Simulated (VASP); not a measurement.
## GdP: equation of state with PBE

GdP:

```xyz
2
Lattice="0.0000 2.8699 2.8699 2.8699 0.0000 2.8699 2.8699 2.8699 0.0000" Properties=species:S:1:pos:R:3 pbc="T T T"
Gd    0.0000    0.0000    0.0000
P     2.8699    2.8699    2.8699
```

The cell comes from a database or a generator and needn't be the stable form of this composition.

```yaml
Program: VASP 6.6.1
Task: equation of state
Functional: PBE
Potentials_or_basis: VASP PAW PBE potentials, release 64 (Gd, P)
Cutoff: 520 eV
k_mesh: 8 × 8 × 8
Occupations: fermi-dirac, width 0.05 eV
Spin: collinear spin, ferromagnetic start
Starting_moments: "[7.0, 0.0] μB"
```

```yaml
Equilibrium_volume: 23.58 Å³/atom
Bulk_modulus: 79 GPa
Pressure_derivative_of_the_bulk_modulus: 3.9
```

Energy against volume, from the lowest point:
| volume (Å³/atom) | energy (meV/atom) |
| --- | --- |
| 22.220 | 21.32 |
| 22.693 | 8.73 |
| 23.166 | 1.81 |
| 23.638 | 0.00 |
| 24.111 | 2.83 |
| 24.584 | 9.89 |
| 25.057 | 20.77 |

All runs of the series together: 27 min on 1 thread of Intel(R) Xeon(R) Platinum 8488C (Sapphire Rapids) (shared host).

Caveat: without U or exact exchange the f levels are misplaced, which can close gaps and shift moments and volumes. The state reached can hang on the start; a lower one may exist.
